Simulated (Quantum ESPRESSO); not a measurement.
Crystal: ScS.

```
CELL_PARAMETERS angstrom
0.00000 2.58300 2.58300
2.58300 0.00000 2.58300
2.58300 2.58300 0.00000
ATOMIC_POSITIONS crystal
Sc 0.50000 0.50000 0.50000
S 0.00000 0.00000 0.00000
```

Base run:

- Program: Quantum ESPRESSO 7.5
- Functional: PBEsol
- Potentials or basis: PseudoDojo 0.4.1 SR PBEsol standard
- Cutoff: 1061 eV
- Density cutoff: 4245 eV
- k mesh: 9 × 9 × 9
- Occupations: fermi-dirac, width 0.05 eV
- Spin: no spin polarisation

Its results: band gap on the k mesh none (metal or under the smearing width); pressure -1.3 GPa.

Q: The run is repeated on the same cell with these changes: functional from PBEsol to PBE; potentials or basis from PseudoDojo 0.4.1 SR PBEsol standard to PseudoDojo 0.4.1 SR PBE standard. What comes out?

A: Band gap on the k mesh none (metal or under the smearing width); pressure 3.1 GPa.

Wall time of the runs with 2 atoms in the input: PBE band structure, 45 s; PBEsol band structure, 47 s. They ran on one thread of Arm Neoverse V1. Each time covers all that its run computed. The hosts were shared with other jobs.
